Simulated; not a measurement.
Write a Python script for the Python package of the program (0.2.0) that makes a single point from an input typed as a dict of BaAlGeH, space group P3m1. Use: LDA, PAW, the default cutoff (420 eV here), 6×6×5 k-points, cold smearing of 0.05 eV.

```xyz
4
Lattice="4.3448 0.0000 0.0000 -2.1724 3.7627 0.0000 0.0000 0.0000 5.2161" Properties=species:S:1:pos:R:3 pbc="T T T"
Ba    0.0000    0.0000    0.0000
Al    2.1724    1.2542    2.8141
Ge    0.0000    2.5085    2.3738
H     2.1724    1.2542    4.5395
```

The script, `baalgeh.py`:
```python
'''BaAlGeH from an input typed as a mapping.'''

from collections import Counter
import json

import dft as az
import pandas as pd


def main() -> None:
    settings = {
        'crystal': {
            'lattice': [[4.34484, 0.0, 0.0], [-2.17242, 3.762742, 0.0], [0.0, 0.0, 5.21606]],
            'atoms': [
                {'symbol': 'Ba', 'position': [0.0, 0.0, 0.0]},
                {'symbol': 'Al', 'position': [0.666667, 0.333333, 0.5395]},
                {'symbol': 'Ge', 'position': [0.333333, 0.666667, 0.4551]},
                {'symbol': 'H', 'position': [0.666667, 0.333333, 0.8703]},
            ],
            'symmetry': {'detect': False},
        },
        'kpoints': {'mp_grid': {'grid': [6, 6, 5]}},
        'hamiltonian': {'xc': 'lda'},
        'scf': {'occupations': {'method': 'cold', 'width': 0.05}},
        'output': {'forces': True},
    }

    planned = az.Session.from_dict(settings).plan(threads=1, pin='off')
    result = planned.execute()
    report = result.report

    n_atoms = len(report['lattice']['sites'])
    print('F =', round(report['free_energy_ev'], 4), 'eV for', n_atoms, 'atoms')
    print('E(sigma -> 0) =', round(report['energy_sigma0_ev'], 4), 'eV, TS =', round(report['entropy_ts_ev'], 5), 'eV')
    print('closed by', report['closed_by'], 'after', report['n_iterations'], 'iterations')

    # forces, one row an atom
    table = pd.DataFrame(report['forces_ev_ang'], columns=['fx', 'fy', 'fz'])
    table.insert(0, 'atom', [site['symbol'] for site in report['lattice']['sites']])
    print(table.round(4).to_string())

    keep = ['free_energy_ev', 'energy_sigma0_ev', 'fermi_energy_ev', 'n_iterations', 'converged', 'magnetization_mub', 'n_kpoints']
    with open('baalgeh.json', 'w') as handle:
        json.dump({key: report[key] for key in keep}, handle, indent=1)

    told = Counter((n['data']['severity'], n['data']['kind']) for n in result.notices if n['event'] == 'notice')
    for (severity, kind), count in sorted(told.items()):
        print(f'{severity:8s} {kind} x{count}')


if __name__ == '__main__':
    main()
```

```console
$ python baalgeh.py
DeckWarning: basis.ecutwfc = 420 eV, auto-derived from the records' recommended cutoffs: set by Ba (normal level)
F = -10526.1395 eV for 4 atoms
E(sigma -> 0) = -10526.1395 eV, TS = -0.0 eV
closed by deck_thresholds after 7 iterations
  atom   fx   fy      fz
0   Ba  0.0 -0.0  0.0153
1   Al -0.0  0.0 -0.0755
2   Ge  0.0 -0.0 -0.0482
3    H -0.0  0.0  0.1085
audit    band_cg_iterations x1
audit    preconditioner_resolved x1
```
(Warnings from the package without file and line, repeats left out.)

File `baalgeh.json` afterwards:
```json
{
 "free_energy_ev": -10526.139500943349,
 "energy_sigma0_ev": -10526.139500943349,
 "fermi_energy_ev": 7.797423509411824,
 "n_iterations": 7,
 "converged": true,
 "magnetization_mub": 0.0,
 "n_kpoints": 92
}
```

Caveats:
- The settings weren't tested for convergence.
- The structure is a deposited one; some such entries were measured under pressure or heat, so a shift against it needn't be the functional's error alone.
- Timing: 12 s on 1 thread of Arm Neoverse V2, on a shared host, peak memory 0.5 GiB.

(Lines on the test bed's own set-up are left out of the output.)
